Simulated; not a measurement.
Crystal: TiTeSe.

```
CELL_PARAMETERS angstrom
3.68513 0.00000 0.00000
-1.84256 3.19141 0.00000
0.00000 0.00000 6.63475
ATOMIC_POSITIONS crystal
Te 0.66667 0.33333 0.25167
Se 0.33333 0.66667 0.76962
Ti 0.00000 0.00000 0.97872
```

The cell comes from a database or a generator and needn't be the stable form of this composition.

Base run:

- Program: an electronic-structure code
- Functional: PBEsol
- Potentials or basis: built-in PAW
- Cutoff: 420 eV
- Density cutoff: 1680 eV
- k mesh: 8 × 8 × 4
- Occupations: fermi-dirac, width 0.05 eV
- Spin: no spin polarisation
- Hubbard terms: Ti d U = 4 eV

Its results: band gap on the k mesh none (metal or under the smearing width); pressure 0.5 GPa; largest force 0.294 eV/Å.

Problem. After a change of settings the same cell gave: band gap on the k mesh 0.40 eV, indirect (least direct gap 0.70 eV); pressure 3.1 GPa; largest force 0.613 eV/Å. Which change was it?
A. hubbard terms from Ti d U = 4 eV to none; hubbard projectors from ortho-atomic (the default) to none
B. hubbard terms from Ti d U = 4 eV to Ti d U = 1 eV
C. spin from no spin polarisation to spin-orbit coupling, no magnetisation; hubbard terms from Ti d U = 4 eV to none; hubbard projectors from ortho-atomic (the default) to none; potential files from those of the base run to others of the same set
D. hubbard terms from Ti d U = 4 eV to Ti d U = 6 eV

Solution. D.

Caveats: this functional lacks dispersion, which binds the layers, so the pressure and a relaxed spacing across them are unreliable; the PAW data sets come from PBE, with cores solved anew for the run's functional, which leaves a small shift of forces and pressure; U without spin polarisation on a metal has little footing (some runs); spin-orbit coupling is left out, which moves the levels of the heavy elements (some runs).

Not every run made on this cell is shown here.

Wall-clock times with 3 atoms in the input: PBEsol+U band structure (7 runs), 15 to 20 s each; PBEsol band structure, 17 s; PBEsol band structure with spin-orbit coupling, 79 s. They ran on 2 threads of Arm Neoverse V1. Launch command: `dft run input.yaml --threads 2 --pin off --max-ram 5632MiB --backend cpu --events-out ev --progress --plain --runs-dir out`. The times give a sense of scale, and aren't a controlled comparison. The hosts were shared with other jobs. The program was a development build.
